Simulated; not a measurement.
Crystal: HfS2.

```
CELL_PARAMETERS angstrom
3.63966 0.00000 0.00000
-1.81983 3.15204 0.00000
0.00000 0.00000 6.05556
ATOMIC_POSITIONS crystal
Hf 0.00000 0.00000 0.00000
S 0.33333 0.66667 0.23605
S 0.66667 0.33333 0.76395
```

The cell is a database's computed one.

* Program: an electronic-structure code
* Task: relaxation of cell and atoms
* Functional: BLYP
* Dispersion: D4
* Potentials or basis: built-in PAW
* Cutoff: 420 eV (not typed: the program's choice for these potentials)
* k mesh: 8 × 8 × 5
* Occupations: fermi-dirac, width 0.05 eV
* Spin: no spin polarisation

At the start: volume 23.16 Å³/atom.

**Question.** Where does the relaxation end?

**Answer.** It ends after 6 steps and the volume is 22.31 Å³/atom (-3.7 %); space group P-3m1 (No. 164, to 0.05 Å).

The path:
```tsv
step	energy change (eV)	largest force (eV/Å)	volume (Å³)
1	0.0000	0.4289	69.47
2	-0.0053	0.5748	66.06
3	-0.0324	0.0586	67.56
4	-0.0340	0.0061	67.07
5	-0.0341	0.0003	66.92
6	-0.0339	0.0004	66.92
```

Final structure:
```xyz
3
Lattice="3.6572 0.0000 0.0000 -1.8286 3.1673 0.0000 0.0000 0.0000 5.7772" Properties=species:S:1:pos:R:3 pbc="T T T"
Hf    0.0000    0.0000    0.0000
S     0.0000    2.1115    1.4471
S     1.8286    1.0558    4.3301
```

Caveat: the plane-wave basis is chosen anew once the cell has moved, so the energies of steps on either side of that aren't comparable; the PAW data sets come from PBE, with cores solved anew for the run's functional, which leaves a small shift of forces and pressure.

Timing: the BLYP+D4 cell relaxation behind this (3 atoms in its input) took 53 s on 2 threads of Intel Xeon at 2.5 GHz (Skylake/Cascade Lake), with a peak memory of 0.43 GiB. Launch command: `dft run input.yaml --threads 2 --pin off --max-ram 5632MiB --backend cpu --events-out ev --progress --plain --runs-dir out`. The host was shared, so the time is rough. The program was a development build.
